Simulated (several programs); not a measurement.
## What each method gives for HgTe (P3_221)

HgTe (P3_221) from a database of computed structures, relaxed with r2SCAN+rVV10 in the unnamed code, was computed with several methods. It is trigonal, P3_221 (No. 154); conventional cell a = 4.563 Å, c = 10.292 Å, 30.93 Å³ an atom. Around Hg lie 4 Te at 2.72–3.21 Å; around Te lie 4 Hg at 2.72–3.21 Å. Calculated for a static, non-magnetic cell.

Space group P3_221 (No. 154). a = 4.563 Å, b = 4.563 Å, c = 10.292 Å, α = 90.00°, β = 90.00°, γ = 120.00°
```csv
atom,site,symmetry,x,y,z
Hg,3a,.2.,0.6680,0.6680,0.0000
Te,3b,.2.,0.5291,0.5291,0.5000
```

Gaps and times are for a single point on this cell; volume and bulk modulus come from each method's own relaxation or energy curve at fixed shape, which is too stiff where a cell has free coordinates or axes. Times are rough, from shared hosts (AMD EPYC 7R13 Processor; Arm Neoverse V1; NVIDIA H100 80GB HBM3), and each method has its own mesh and cell size. A dagger marks a closed or tiny gap in a crystal that DFT finds insulating: a failure of the method or a wrong SCF state. A double dagger marks a value from a curve with shape and coordinates held. PM6 (MOPAC), PM7 (MOPAC), GFN1-xTB (tblite), GFN2-xTB (tblite) treat a cluster of cells at its zone centre, which samples few k points: where these miss a band edge, the gap comes out too large for that reason alone. Gaps from k meshes are read at a limited set of points (mesh, symmetry points, PBE's band edges), so each method's own least gap may be somewhat smaller. Force fields have no electrons; where one was fitted to this phase, its volume and modulus reflect the fit. xTB and the PM methods were fitted mostly to molecules, and can miss a solid's gap by electronvolts. Minimal bases can be far off for gaps. Times of the plane-wave ladder aren't listed, since it ran on unlike processors and cards. Curves at held shape can't give the bulk modulus of a layered or molecular crystal, so none is listed. d marks a direct gap, i an indirect one (no mark: not told apart), a dash a value that wasn't computed or didn't pass its checks.

| method | kind | gap (eV) | own volume (Å³/atom) | bulk modulus (GPa) | atoms computed | processor time |
| --- | --- | --- | --- | --- | --- | --- |
| PBE-D3(BJ) | semilocal | – | 30.27 | – | 6 | – |
| r2SCAN+rVV10 | semilocal | – | 30.93 | – | 6 | – |
| PBE-D4 | semilocal | – | 30.27 | – | 6 | – |
| CdTeZnSeHgS0.sw (LAMMPS) | force field | – | – | – | 6 | – |
| GFN1-xTB (tblite) | tight binding | 0.53 | 32.18‡ | – | cluster | – |
| PM6 (MOPAC) | semi-empirical | 6.01 | – | – | cluster | – |
| PM7 (MOPAC) | semi-empirical | 7.54 | 30.41‡ | – | cluster | – |
| PBE+SOC | semilocal | 0.52 i | – | – | 6 | – |
| GFN2-xTB (tblite) | tight binding | 0.12† | – | – | cluster | – |
| light PBE (260 eV and a coarse mesh) | light plane-wave | 0.52 i | – | – | 6 | 5.9 s |
| PBE/SZV (CP2K) | small basis | 0.76 i | – | – | 6 | – |
| LDA | semilocal | 0.48 i | – | – | 6 | – |
| PBE | semilocal | 0.55 i | – | – | 6 | – |
| PBE/DZVP (CP2K) | small basis | 0.56 i | 33.19‡ | – | 6 | – |
| HSE06 | hybrid | 1.02 i | – | – | 6 | – |
| PBE0 | hybrid | 1.58 i | – | – | 6 | – |
| r2SCAN | semilocal | 0.75 i | – | – | 6 | – |
| r2SCANh | hybrid | 1.14 i | – | – | 6 | – |
| DDH-PBE0 | hybrid | 0.77 i | – | – | 6 | – |

Against HSE06 (1.02 eV) and with closed or daggered gaps left aside, the nearest gap at the points sampled is that of r2SCANh (+0.12 eV) and the farthest that of PM7 (MOPAC) (+6.52 eV). HSE06 is only a yardstick of convenience, and nearness to it can be luck.

Runs without a result: CdTeZnSeHgS0.sw (LAMMPS) (relaxation), GLLB-SC (GPAW) (single point, out of time).

Only the rows marked +SOC include spin-orbit coupling.
